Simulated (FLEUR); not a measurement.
# Cu (Fm-3m) in FLEUR: settings compared

The runs below take Cu through band structure, equation of state, with Wu-Cohen GGA, PBE.

All numbers are computed with FLEUR MaX-R8.1 (later development tree); they aren't measurements. Logs are shortened: lines on timing, memory, paths and dates and some standing lists are left out, and cuts for length are marked.

### 1 The structure

The structure is cubic, space group Fm-3m (No. 225). The conventional cell has a = 3.615 Å, b = 3.615 Å, c = 3.615 Å, α = 90.00°, β = 90.00°, γ = 90.00°. Cu (site symmetry m-3m) has 12 Cu at 2.56 Å as nearest neighbours.

### 2 Band structure, Wu-Cohen GGA, spin-orbit coupling, no magnetisation

Contents of inp.xml:

```xml
<?xml version="1.0" encoding="UTF-8" standalone="no"?>
<fleurInput fleurInputVersion="0.39">
   <comment>
      Cu                                                                                                  
   </comment>
   <calculationSetup>
      <cutoffs Kmax="3.5" Gmax="17.5" GmaxXC="17.5" numbands="all"/>
      <scfLoop itmax="60" minDistance="0.001" maxIterBroyd="15" imix="Anderson" alpha="0.02" precondParam="0.0" spinf="2.0" sdNocoIR="T"/>
      <coreElectrons ctail="T" frcor="F" kcrel="0" coretail_lmax="0"/>
      <xcFunctional name="wc" relativisticCorrections="F"/>
      <magnetism jspins="1"/>
      <soc l_soc="T" theta="0.0" phi="0.0" spav="F"/>
      <expertModes spex="0" secvar="F"/>
      <geometryOptimization l_f="F" forcealpha="1.0" forcemix="BFGS" epsdisp="0.00001" epsforce="0.00001"/>
      <ldaU l_linMix="F" mixParam="0.05" spinf="1.0"/>
   </calculationSetup>
   <cell>
      <bzIntegration valenceElectrons="19.0" mode="gauss" fermiSmearingEnergy="0.00183747">
         <kPointListSelection listName="default-1"/>
         <!-- k-points included here -->
         <xi:include xmlns:xi="http://www.w3.org/2001/XInclude" href="kpts.xml"> </xi:include>
      </bzIntegration>
      <!-- symmetry operations included here -->
      <xi:include xmlns:xi="http://www.w3.org/2001/XInclude" href="sym.xml"> </xi:include>
      <bulkLattice scale="1.0">
         <bravaisMatrix>
            <row-1>    0.0000000000000000     3.4156799702145002     3.4156799702145002</row-1>
            <row-2>    3.4156799702145002     0.0000000000000000     3.4156799702145002</row-2>
            <row-3>    3.4156799702145002     3.4156799702145002     0.0000000000000000</row-3>
         </bravaisMatrix>
      </bulkLattice>
   </cell>
   <atomSpecies>
      <species name="Copper (Cu)" element="Cu" atomicNumber="29">
         <mtSphere radius="2.24" gridPoints="741" logIncrement="0.017"/>
         <atomicCutoffs lmax="8" lnonsphr="6"/>
         <electronConfig flipSpins="F">
            <coreConfig>(1s1/2) (2s1/2) (2p1/2) (2p3/2)</coreConfig>
            <valenceConfig>(3s1/2) (3p1/2) (3p3/2) (4s1/2) (3d3/2) (3d5/2)</valenceConfig>
            <stateOccupation state="(4s1/2)" spinUp="0.500000" spinDown="0.500000"/>
         </electronConfig>
         <energyParameters s="4" p="4" d="3" f="4"/>
         <lo type="SCLO" l="0" n="3" eDeriv="0"/>
         <lo type="SCLO" l="1" n="3" eDeriv="0"/>
         <lo type="SCLO" l="1" n="3" eDeriv="1"/>
         <lo type="SCLO" l="2" n="3" eDeriv="2"/>
         <lo type="SCLO" l="3" n="4" eDeriv="2"/>
      </species>
   </atomSpecies>
   <atomGroups>
      <atomGroup species="Copper (Cu)">
         <relPos label="                   1">.0000000000 .0000000000 .0000000000</relPos>
         <force calculate="T" relaxXYZ="TTT"/>
      </atomGroup>
   </atomGroups>
   <output dos="F" band="F" slice="F">
      <checks vchk="F" cdinf="F"/>
      <bandDOS minEnergy="-.5*Htr" maxEnergy="0.5*Htr" sigma="0.015" storeEVData="T"/>
      <vacuumDOS vacdos="F" integ="F" star="F" nstars="0" locx1="0.0" locy1="0.0" locx2="0.0" locy2="0.0" nstm="0" tworkf="0.0"/>
      <unfoldingBand unfoldBand="F" supercellX="1" supercellY="1" supercellZ="1"/>
      <plotting iplot="0" polar="F">
         <plot TwoD="T" vec1="  1.0  0.0  0.0" vec2="  0.0  1.0  0.0" vec3="  0.0  0.0  1.0" zero="  0.0  0.0  0.0" file="plot"/>
      </plotting>
      <chargeDensitySlicing numkpt="0" minEigenval="0.0" maxEigenval="0.0" nnne="0" pallst="F"/>
      <specialOutput eonly="F"/>
      <moessbauerParams electricFieldGradient="T" isomerShift="T" coreHyperfine="T" valenceHyperfine="T"/>
      <magneticCircularDichroism mcd="F" energyLo="-10.0" energyUp="0.0"/>
   </output>
  <!-- We include the file relax.xml here to enable relaxations (see documentation) -->
  <xi:include xmlns:xi="http://www.w3.org/2001/XInclude" href="relax.xml"> <xi:fallback/> </xi:include>
</fleurInput>
```

Contents of crystal.txt:

```
Cu
&input cartesian=F /
0.0000000000  1.8075000000  1.8075000000
1.8075000000  0.0000000000  1.8075000000
1.8075000000  1.8075000000  0.0000000000
1.8897261246
1.0 1.0 1.0

1
29 0.0000000000  0.0000000000  0.0000000000

&soc 0.0 0.0 /
&kpt div1=8 div2=8 div3=8 gamma=T /
```

Contents of inp.xml (bands):

```
<?xml version="1.0" encoding="UTF-8" standalone="no"?>
<fleurInput fleurInputVersion="0.39">
   <comment>
      Cu                                                                                                  
   </comment>
   <calculationSetup>
      <cutoffs Kmax="3.5" Gmax="17.5" GmaxXC="17.5" numbands="all"/>
      <scfLoop itmax="60" minDistance="0.001" maxIterBroyd="15" imix="Anderson" alpha="0.02" precondParam="0.0" spinf="2.0" sdNocoIR="T"/>
      <coreElectrons ctail="T" frcor="F" kcrel="0" coretail_lmax="0"/>
      <xcFunctional name="wc" relativisticCorrections="F"/>
      <magnetism jspins="1"/>
      <soc l_soc="T" theta="0.0" phi="0.0" spav="F"/>
      <expertModes spex="0" secvar="F"/>
      <geometryOptimization l_f="F" forcealpha="1.0" forcemix="BFGS" epsdisp="0.00001" epsforce="0.00001"/>
      <ldaU l_linMix="F" mixParam="0.05" spinf="1.0"/>
   </calculationSetup>
   <cell>
      <bzIntegration valenceElectrons="19.0" mode="gauss" fermiSmearingEnergy="0.00183747">
         <kPointListSelection listName="path-1"/>
         <!-- k-points included here -->
         <xi:include xmlns:xi="http://www.w3.org/2001/XInclude" href="kpts.xml"> </xi:include>
      </bzIntegration>
      <!-- symmetry operations included here -->
      <xi:include xmlns:xi="http://www.w3.org/2001/XInclude" href="sym.xml"> </xi:include>
      <bulkLattice scale="1.0">
         <bravaisMatrix>
            <row-1>    0.0000000000000000     3.4156799702145002     3.4156799702145002</row-1>
            <row-2>    3.4156799702145002     0.0000000000000000     3.4156799702145002</row-2>
            <row-3>    3.4156799702145002     3.4156799702145002     0.0000000000000000</row-3>
         </bravaisMatrix>
      </bulkLattice>
   </cell>
   <atomSpecies>
      <species name="Copper (Cu)" element="Cu" atomicNumber="29">
         <mtSphere radius="2.24" gridPoints="741" logIncrement="0.017"/>
         <atomicCutoffs lmax="8" lnonsphr="6"/>
         <electronConfig flipSpins="F">
            <coreConfig>(1s1/2) (2s1/2) (2p1/2) (2p3/2)</coreConfig>
            <valenceConfig>(3s1/2) (3p1/2) (3p3/2) (4s1/2) (3d3/2) (3d5/2)</valenceConfig>
            <stateOccupation state="(4s1/2)" spinUp="0.500000" spinDown="0.500000"/>
         </electronConfig>
         <energyParameters s="4" p="4" d="3" f="4"/>
         <lo type="SCLO" l="0" n="3" eDeriv="0"/>
         <lo type="SCLO" l="1" n="3" eDeriv="0"/>
         <lo type="SCLO" l="1" n="3" eDeriv="1"/>
         <lo type="SCLO" l="2" n="3" eDeriv="2"/>
         <lo type="SCLO" l="3" n="4" eDeriv="2"/>
      </species>
   </atomSpecies>
   <atomGroups>
      <atomGroup species="Copper (Cu)">
         <relPos label="                   1">.0000000000 .0000000000 .0000000000</relPos>
         <force calculate="T" relaxXYZ="TTT"/>
      </atomGroup>
   </atomGroups>
   <output dos="F" band="T" slice="F">
      <checks vchk="F" cdinf="F"/>
      <bandDOS minEnergy="-.5*Htr" maxEnergy="0.5*Htr" sigma="0.015" storeEVData="T"/>
      <vacuumDOS vacdos="F" integ="F" star="F" nstars="0" locx1="0.0" locy1="0.0" locx2="0.0" locy2="0.0" nstm="0" tworkf="0.0"/>
      <unfoldingBand unfoldBand="F" supercellX="1" supercellY="1" supercellZ="1"/>
      <plotting iplot="0" polar="F">
         <plot TwoD="T" vec1="  1.0  0.0  0.0" vec2="  0.0  1.0  0.0" vec3="  0.0  0.0  1.0" zero="  0.0  0.0  0.0" file="plot"/>
      </plotting>
      <chargeDensitySlicing numkpt="0" minEigenval="0.0" maxEigenval="0.0" nnne="0" pallst="F"/>
      <specialOutput eonly="F"/>
      <moessbauerParams electricFieldGradient="T" isomerShift="T" coreHyperfine="T" valenceHyperfine="T"/>
      <magneticCircularDichroism mcd="F" energyLo="-10.0" energyUp="0.0"/>
   </output>
  <!-- We include the file relax.xml here to enable relaxations (see documentation) -->
  <xi:include xmlns:xi="http://www.w3.org/2001/XInclude" href="relax.xml"> <xi:fallback/> </xi:include>
</fleurInput>
```

Potentials or basis: all-electron, FLAPW.

The run is started by

```bash
inpgen -f crystal.txt -profile veryFastHighL
# inp.xml edited to the form shown
fleur_MPI
fleur_MPI   # second run, on inp.xml (bands)
```

Log:

```text
Welcome to FLEUR        (www.flapw.de)
      MaX-Release 8.1          (www.max-centre.eu)

 ========== k-point set info ==========
 Selected k-point list: default-1
 k-point list type: mesh
 8 x 8 x 8
 Number of k points: 78

 ------------Calculation Setup---------------------------
 Number of MPI-tasks      :            1
 Number of PE/node        :            1
 Number of OMP-threads    :            1
 Most efficient MPI parallelization for:
           1           2           3           6          13          26          39          78
 Additional eigenvalue parallelization possible
 Number of basis functions:           99
 Approximate size of matrices (H+S) per k-point:         0.000 GB
 --------------------------------------------------------
 Iteration:     1   Distance:      37.50141293 me/bohr^3
 Iteration:     2   Distance:      33.50318910 me/bohr^3
 Iteration:     3   Distance:       8.36287099 me/bohr^3
 Iteration:     4   Distance:       7.07757794 me/bohr^3
 Iteration:     5   Distance:       1.41426610 me/bohr^3
 Iteration:     6   Distance:       1.74077809 me/bohr^3
 Iteration:     7   Distance:       0.15801915 me/bohr^3
 Iteration:     8   Distance:       1.28780288 me/bohr^3
 Iteration:     9   Distance:       0.00857246 me/bohr^3
 Iteration:    10   Distance:       0.01496508 me/bohr^3
 Iteration:    11   Distance:       0.00204834 me/bohr^3
 Iteration:    12   Distance:       0.00203329 me/bohr^3
 Iteration:    13   Distance:       0.00002003 me/bohr^3

 ********************************************************************
 Run finished successfully
 Stop message:
   all done
 ********************************************************************
```

output (bands):

```text
Welcome to FLEUR        (www.flapw.de)
      MaX-Release 8.1          (www.max-centre.eu)

 ========== k-point set info ==========
 Selected k-point list: path-1
 k-point list type: path
 Number of k points: 60

 ------------Calculation Setup---------------------------
 Number of MPI-tasks      :            1
 Number of PE/node        :            1
 Number of OMP-threads    :            1
 Most efficient MPI parallelization for:
           1           2           3           4           5           6          10          12          15          20          30          60
 Additional eigenvalue parallelization possible
 Number of basis functions:           99
 Approximate size of matrices (H+S) per k-point:         0.000 GB
 --------------------------------------------------------
 Fermi energy correction for metals:
 Fermi energy in bands.* files may not be consistent with last density.
 Please correct it manually (e.g. in band.gnu file).

 Note: Band structure data (together with different weights) is also stored in the banddos.hdf file.
       A convenient way of extracting and plotting the data from that file is by making use of the

 ********************************************************************
 Run finished successfully
 Stop message:
   Charge density postprocessing done.
 ********************************************************************
```

out.xml (last iteration):

```text
<iteration numberForCurrentRun="   13" overallNumber="   13">
         <energyParameters units="Htr">
            <atomicEP atomType="1" spin="1" branch="4s" branchLowest="-3.83" branchHighest="1.63" value="0.1461372133"/>
            <atomicEP atomType="1" spin="1" branch="4p" branchLowest="-2.26" branchHighest="2.26" value="0.2966681673"/>
            <atomicEP atomType="1" spin="1" branch="3d" branchLowest="-9.99" branchHighest="0.29" value="0.1927549205"/>
            <atomicEP atomType="1" spin="1" branch="4f" branchLowest="-9.99" branchHighest="3.76" value="0.6233258132"/>
            <loAtomicEP atomType="1" spin="1" branch="3s" branchLowest="-38.65" branchHighest="-3.83" value="-3.8336871448"/>
            <loAtomicEP atomType="1" spin="1" branch="3p" branchLowest="-33.32" branchHighest="-2.26" value="-2.2736154293"/>
            <loAtomicEP atomType="1" spin="1" branch="3p" branchLowest="-33.32" branchHighest="-2.26" value="-2.2736154293"/>
            <loAtomicEP atomType="1" spin="1" branch="3d" branchLowest="-9.99" branchHighest="0.29" value="0.1895047337"/>
            <loAtomicEP atomType="1" spin="1" branch="4f" branchLowest="-9.99" branchHighest="3.76" value="0.6233278312"/>
         </energyParameters>
         <eigenvalues>
            <eigenvaluesAt spin="1" ikpt="1" k_x="0.00000000" k_y="0.00000000" k_z="0.00000000">
                      -3.8341961624       -3.8341961624       -2.3340252151       -2.3340252151       -2.2395117663
                      -2.2395117663       -2.2395117661       -2.2395117661       -0.0547900161       -0.0547900161
                       0.1797108770        0.1797108770        0.1797109018        0.1797109018        0.1865716996
                       0.1865716996        0.2147138577        0.2147138577        0.2147138762        0.2147138762
                       1.1235747544        1.1235747544        1.2094545927        1.2094545927        1.2200717690
                       1.2200717690        1.2200717777        1.2200717777        1.3081315286        1.3081315286
[... 23 lines left out ...]
                       7.5984058810        8.0478140804        8.0478140804        8.3885747511        8.3885747511
                      10.5194049475       10.5194049475       10.5260505280       10.5260505280       10.5260506102
                      10.5260506102
            </eigenvaluesAt>
            <eigenvaluesAt spin="1" ikpt="2" k_x="0.00000000" k_y="0.00000000" k_z="0.12500000">
                      -3.8341204665       -3.8341204665       -2.3342514842       -2.3342514842       -2.2399518943
[... 103 lines left out ...]
            <mtCharges spin="1">
               <mtCharge atomType="1" total="17.9211345" s="2.4309755" p="6.3465391" d="9.1231550" f="0.0160168"/>
            </mtCharges>
            <spinDependentCharge spin="1" total="19.0000003" interstitial="1.0788658" mtSpheres="17.9211345"/>
            <totalCharge value="19.0000002502"/>
         </valenceDensity>
         <coreStates atomType="     1" atomicNumber=" 29" spin="1" kinEnergy="   1462.9326522902" eigValSum="   -926.7456907373" lostElectrons=" 0.000000">
            <state n="1" l="0" j="0.5" energy="-324.7332501650" weight="1.0000000000"/>
            <state n="2" l="0" j="0.5" energy="-38.6538975811" weight="1.0000000000"/>
            <state n="2" l="1" j="0.5" energy="-33.8307208563" weight="1.0000000000"/>
            <state n="2" l="1" j="1.5" energy="-33.0774883832" weight="2.0000000000"/>
         </coreStates>
         <allElectronCharges>
            <spinDependentCharge spin="1" total="29.0000003" interstitial="1.0788658" mtSpheres="27.9211345"/>
            <totalCharge value="29.0000002503"/>
         </allElectronCharges>
         <moessbauerParams unitsHFF="kG" unitsIS="e/bohr^3" unitsEFG="Htr/bohr^2">
            <coreIsomerShift atomType="1" isTotal="21990.24133">
               <shell n="1" l="0" isomerShift="20026.06531"/>
               <shell n="2" l="0" isomerShift="1950.45444"/>
               <shell n="2" l="1" isomerShift="13.72159"/>
            </coreIsomerShift>
            <isomerShift atomType="1" nucleusRadius="0.0000943" averageDensity="22286.56845"/>
            <electricFieldGradient atomType="1" VXX="0.00000" VYY="0.00000" VZZ="0.00000" asymParam="0.00000">
            </electricFieldGradient>
         </moessbauerParams>
         <totalEnergy                                    value="    -1654.6011801031" units="Htr">
            <sumOfEigenvalues                            value="     -946.0457211959">
               <coreElectrons value="-926.7456907373"/>
               <valenceElectrons value="-19.3000304585"/>
            </sumOfEigenvalues>
            <densityCoulombPotentialIntegral value="-2541.2476419256"/>
            <densityEffectivePotentialIntegral value="-2629.0169010584"/>
            <chargeDenXCDenIntegral value="-67.2050577548"/>
            <FockExchangeEnergyValence value="0.0000000000"/>
            <FockExchangeEnergyCore value="0.0000000000"/>
            <atomTypeDependentContributions atomType="1">
               <electronNucleiInteractionDifferentMTs value="1988.6412910693"/>
               <MadelungTerm value="-11.1021901788"/>
            </atomTypeDependentContributions>
            <tkbTimesEntropy value="0.0000000000"/>
            <freeEnergy value="-1654.6011801031"/>
            <extrapolationTo0K value="-1654.6011801031"/>
         </totalEnergy>
         <densityConvergence units="me/bohr^3">
            <chargeDensity spin="1" distance="0.0000200333"/>
         </densityConvergence>
      </iteration>
```

Wall time 46 s (1 thread of Arm Neoverse V2, shared host); peak memory 0.08 GiB.

These settings aren't checked as converged (typed here: minDistance = 0.001; alpha = 0.02): the numbers below hold their error.

Results:

* Free energy: -45023.9918 eV
* Band gap along the path: none (metal or under the smearing width)
* Valence electrons inside the program's atomic spheres: Cu 17.92 (radii Cu 2.24 bohr)

Caveat: the k mesh is coarse (spacing up to 0.38 Å⁻¹), so the values aren't converged; with Gaussian smearing the program prints no entropy term, so the energy of a metal isn't a free energy.

### 3 Equation of state, PBE, 11.10 Å³/atom (volume scaled by 0.94)

inp.xml, as its differences from that of step 2:

```diff
@@ -6,10 +6,10 @@
    <calculationSetup>
-      <cutoffs Kmax="3.5" Gmax="17.5" GmaxXC="17.5" numbands="all"/>
-      <scfLoop itmax="60" minDistance="0.001" maxIterBroyd="15" imix="Anderson" alpha="0.02" precondParam="0.0" spinf="2.0" sdNocoIR="T"/>
+      <cutoffs Kmax="3.93" Gmax="12.2" GmaxXC="12.2" numbands="0"/>
+      <scfLoop itmax="60" minDistance="0.00001" maxIterBroyd="15" imix="Anderson" alpha="0.05" precondParam="0.0" spinf="2.0" sdNocoIR="T"/>
       <coreElectrons ctail="T" frcor="F" kcrel="0" coretail_lmax="0"/>
-      <xcFunctional name="wc" relativisticCorrections="F"/>
+      <xcFunctional name="pbe" relativisticCorrections="F"/>
       <magnetism jspins="1"/>
-      <soc l_soc="T" theta="0.0" phi="0.0" spav="F"/>
+      <soc l_soc="F" theta="0.0" phi="0.0" spav="F"/>
       <expertModes spex="0" secvar="F"/>
-      <geometryOptimization l_f="F" forcealpha="1.0" forcemix="BFGS" epsdisp="0.00001" epsforce="0.00001"/>
+      <geometryOptimization l_f="F" forcealpha="1.0" forcemix="BFGS" epsdisp="0.0005" epsforce="0.0002"/>
       <ldaU l_linMix="F" mixParam="0.05" spinf="1.0"/>
@@ -17,3 +17,3 @@
    <cell>
-      <bzIntegration valenceElectrons="19.0" mode="gauss" fermiSmearingEnergy="0.00183747">
+      <bzIntegration valenceElectrons="19.0" mode="hist" fermiSmearingEnergy="0.00183747">
          <kPointListSelection listName="default-1"/>
@@ -24,3 +24,3 @@
       <xi:include xmlns:xi="http://www.w3.org/2001/XInclude" href="sym.xml"> </xi:include>
-      <bulkLattice scale="1.0">
+      <bulkLattice scale="0.9795861087">
          <bravaisMatrix>
@@ -34,4 +34,4 @@
       <species name="Copper (Cu)" element="Cu" atomicNumber="29">
-         <mtSphere radius="2.24" gridPoints="741" logIncrement="0.017"/>
-         <atomicCutoffs lmax="8" lnonsphr="6"/>
+         <mtSphere radius="2.19" gridPoints="741" logIncrement="0.017"/>
+         <atomicCutoffs lmax="9" lnonsphr="7"/>
          <electronConfig flipSpins="F">
```

Potentials or basis: all-electron, FLAPW.

The run is started by

```bash
inpgen -f crystal.txt -profile fastHighL
# inp.xml edited to the form shown
fleur_MPI
```

Run time: 8.1 s. Hardware: 1 thread of Arm Neoverse V1, shared host; peak memory 0.05 GiB.

Results (log left out):

```
Free energy                                           : -45035.6764 eV
Band gap on the k mesh                                : none (metal or under the smearing width)
Valence electrons inside the program's atomic spheres : Cu 17.87 (radii Cu 2.19 bohr)
```

### 4 Equation of state, PBE, 11.34 Å³/atom (volume scaled by 0.96)

inp.xml, as its differences from that of step 3:

```diff
@@ -24,3 +24,3 @@
       <xi:include xmlns:xi="http://www.w3.org/2001/XInclude" href="sym.xml"> </xi:include>
-      <bulkLattice scale="0.9795861087">
+      <bulkLattice scale="0.9864848297">
          <bravaisMatrix>
```

The run is started by

```bash
inpgen -f crystal.txt -profile fastHighL
# inp.xml edited to the form shown
fleur_MPI
```

Run time: 8.1 s. Hardware: 1 thread of Arm Neoverse V1, shared host; peak memory 0.05 GiB.

It converged, with:

| Property | Result |
| --- | --- |
| Free energy | -45035.6911 eV |
| Band gap on the k mesh | none (metal or under the smearing width) |
| Valence electrons inside the program's atomic spheres | Cu 17.85 (radii Cu 2.19 bohr) |

(Continued in part 2 of 2.)
